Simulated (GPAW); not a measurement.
The system is Se.

```
Se
1.0
     4.36620    0.00000    0.00000
    -2.18310    3.78124    0.00000
     0.00000    0.00000    4.95360
Se
3
Cartesian
  1.6910 2.9289 0.0000
  -0.4921 0.8523 3.3024
  0.9841 0.0000 1.6512
```

- Program: GPAW 26.7.0
- Task: relaxation of cell and atoms
- Functional: PBEsol
- Potentials or basis: PAW data sets generated in the run's folder for this functional
- Cutoff: 600 eV
- Basis: pw
- k mesh: 7 × 7 × 6
- Occupations: fermi-dirac, width 0.05 eV
- Spin: no spin polarisation

At the start: pressure 0.2 GPa; volume 27.26 Å³/atom.

Task: How do energy, volume and symmetry change on relaxing?

Result: Over 14 steps the energy falls by 25.5 meV/atom and the volume is 24.00 Å³/atom (-12.0 %); space group P3_121 (No. 152, to 0.05 Å).

The path:
```csv
step,energy change (eV),largest force (eV/Å),pressure (GPa),volume (Å³)
1,0.0000,0.3101,0.21,81.78
2,-0.0042,0.2328,-0.11,81.82
3,-0.0120,0.0092,-1.06,81.75
4,-0.0146,0.0440,-1.27,81.49
5,-0.0273,0.1950,-1.82,79.65
6,-0.0473,0.2940,-1.84,75.79
7,-0.0576,0.2738,-0.77,71.74
8,-0.0629,0.2145,-0.59,72.26
9,-0.0695,0.0179,0.55,72.41
10,-0.0703,0.0170,0.44,72.14
11,-0.0718,0.0470,0.29,71.87
12,-0.0746,0.0684,0.02,71.63
13,-0.0759,0.0475,-0.09,71.76
14,-0.0764,0.0120,-0.05,71.99
```

Final structure:
```yaml
crystal:
  lattice:
    - [4.02572, 0.00000, 0.00000]
    - [-2.01286, 3.48637, 0.00000]
    - [0.00000, 0.00000, 5.12927]
  atoms:
    - { symbol: Se, position: [0.74988, 0.74988, 0.00000] }
    - { symbol: Se, position: [0.00000, 0.25012, 0.66667] }
    - { symbol: Se, position: [0.25012, 0.00000, 0.33333] }
```

Caveat: the real-space grid changes only in steps as the cell moves; the volume moved by -12 % from the deposited cell, more than functionals usually miss.

Cost: the PBEsol cell relaxation behind this (3 atoms in its input) took 14 min on one thread of Arm Neoverse V1. The host was shared, so the time is rough.
